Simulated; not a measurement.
## Bands of AgI

```yaml
crystal:
  lattice:
    - [0.00000, 3.03350, 3.03350]
    - [3.03350, 0.00000, 3.03350]
    - [3.03350, 3.03350, 0.00000]
  atoms:
    - { symbol: Ag, position: [0.00000, 0.00000, 0.00000] }
    - { symbol: I, position: [0.50000, 0.50000, 0.50000] }
```

Atom numbers follow the list: Ag1, I2.

The cell is COD entry 1509386, as deposited and not checked against the literature; nothing was relaxed.

Spin–orbit coupling is left out, though it moves levels of the heavy atoms by tenths of an eV or more.

Method: DFT, PBEsol, all-electron LAPW, scalar-relativistic.

Sampling and basis: a Γ-centred 8×8×8 k mesh, Fermi–Dirac smearing of 0.02 eV, basis error target 0.25 meV/atom, no spin polarisation.

Points in fractions of the reciprocal vectors of this cell: Γ (0, 0, 0), X (0.5, 0, 0.5), U (0.625, 0.25, 0.625), K (0.375, 0.375, 0.75), L (0.5, 0.5, 0.5), W (0.5, 0.25, 0.75). The path joins them by straight lines in the order Γ–X–U–K–Γ–L–W–X; legs that retrace an earlier one aren't tabulated. Energies are in eV from the top of the valence band.

List the levels at L between -5 and 5 eV.

-4.26 (×2), -3.06 (×2), -2.72, 0.00 (×2), 3.14.

List the levels at K between -5 and 5 eV.

-4.24, -4.12, -3.91, -3.12, -3.01, -2.72, -2.50, -1.37, 1.97.

List the levels at U between -5 and 5 eV.

-4.24, -4.12, -3.91, -3.12, -3.01, -2.72, -2.50, -1.37, 1.97.

What is the band gap?

0.50 eV, indirect from L (0.5, 0.5, 0.5) to X (0.5, 0, 0.5).

Cost: the run behind this (2 atoms in its input) took 18 s of wall time on one thread of Arm Neoverse V2, with a peak memory of 0.35 GiB. The command was `dft run input.yaml --threads 1 --pin off --max-ram 3072MiB --backend cpu --events-out ev --progress --plain --runs-dir out`. The host was shared, so the time is rough. The program was a development build.
